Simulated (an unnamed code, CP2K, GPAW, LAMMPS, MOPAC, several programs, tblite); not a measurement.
**Cd4TeSe3 (Pmm2) from semi-empirical methods to plane-wave DFT**

Cd4TeSe3 (Pmm2) from a database of computed structures, relaxed with r2SCAN in the unnamed code, was computed with several methods. Space group Pmm2 (No. 25), orthorhombic; conventional cell a = 4.417 Å, b = 8.833 Å, c = 6.222 Å, 30.35 Å³ an atom. Cd has 3 Se at 2.65–2.67 Å and 1 Te at 2.82 Å; Cd has 4 Se at 2.67 Å; Cd has 2 Se at 2.67 Å and 2 Te at 2.81 Å; Te has 4 Cd at 2.81–2.82 Å; Se has 4 Cd at 2.67 Å; Se has 4 Cd at 2.65–2.67 Å. (Simulation; spin polarisation is off.)

```
CELL_PARAMETERS angstrom
4.41716 0.00000 0.00000
0.00000 8.83302 0.00000
0.00000 0.00000 6.22220
ATOMIC_POSITIONS crystal
Cd 0.00000 0.23834 0.00903
Cd 0.50000 0.00000 0.50895
Cd 0.00000 0.76166 0.00903
Cd 0.50000 0.50000 0.47243
Te 0.00000 0.50000 0.75062
Se 0.50000 0.24177 0.25027
Se 0.00000 0.00000 0.74940
Se 0.50000 0.75823 0.25027
```

Gaps and times are for a single point on this cell; volume and bulk modulus come from each method's own relaxation or energy curve at fixed shape, which is too stiff where a cell has free coordinates or axes. Times are rough, from shared hosts (Arm Neoverse V1), and each method has its own mesh and cell size. A dagger marks a closed or tiny gap in a crystal that DFT finds insulating: a failure of the method or a wrong SCF state. A double dagger marks a value from a curve with shape and coordinates held. PM6 (MOPAC): levels, charges or heat of formation failed a check of plausibility, so no values are given. A star marks a curve whose lowest point is an end point. PM6 (MOPAC), PM7 (MOPAC), GFN1-xTB (tblite), GFN2-xTB (tblite) treat a cluster of cells at its zone centre, which samples few k points: where these miss a band edge, the gap comes out too large for that reason alone. Gaps from k meshes are read at a limited set of points (mesh, symmetry points, PBE's band edges), so each method's own least gap may be somewhat smaller. Force fields have no electrons; where one was fitted to this phase, its volume and modulus reflect the fit. xTB and the PM methods were fitted mostly to molecules, and can miss a solid's gap by electronvolts. Minimal bases can be far off for gaps. GLLB-SC's gap includes the derivative discontinuity. d marks a direct gap, i an indirect one (no mark: not told apart), a dash a value that wasn't computed or didn't pass its checks.

```
                          method              kind  gap (eV)  own volume (Å³/atom)  bulk modulus (GPa)  atoms computed  processor time
        CdTeZnSeHgS0.sw (LAMMPS)       force field         –                 29.16                 50‡               8               –
       CdTeSe.bop.table (LAMMPS)       force field         –                 29.04                 47‡               8               –
                     PM7 (MOPAC)    semi-empirical      4.50                31.48‡                110‡              32               –
               GFN1-xTB (tblite)     tight binding     0.01†                32.74‡                 37‡              32               –
                     PM6 (MOPAC)    semi-empirical         –                     –                   –              32               –
               GFN2-xTB (tblite)     tight binding      2.18               33.40*‡                   –              32               –
light PBE (260 eV, its own mesh)  light plane-wave    0.34 d                     –                   –               8            12 s
                  PBE/SZV (CP2K)       small basis    0.63 d                32.93‡                 42‡               8               –
                 PBE/DZVP (CP2K)       small basis    0.39 d                31.74‡                 42‡               8               –
                             PBE         semilocal    0.38 d                 31.26                 42‡               8            90 s
                  GLLB-SC (GPAW)   model potential      1.06                     –                   –               8               –
                          r2SCAN         semilocal    0.85 d                 30.35                 48‡               8         3.2 min
```

Against r2SCAN (0.85 eV) and with closed or daggered gaps left aside, the nearest gap at the points sampled is that of GLLB-SC (GPAW) (+0.21 eV) and the farthest that of PM7 (MOPAC) (+3.65 eV). r2SCAN is only a yardstick of convenience: semilocal gaps usually lie below measured ones, which GLLB-SC and hybrids aim to mend.

Volumes against r2SCAN's: CdTeZnSeHgS0.sw (LAMMPS) -3.9 %, CdTeSe.bop.table (LAMMPS) -4.3 %, PBE +3.0 %.

Spin-orbit coupling is left out, which matters wherever the heavy atoms make up the band edges.
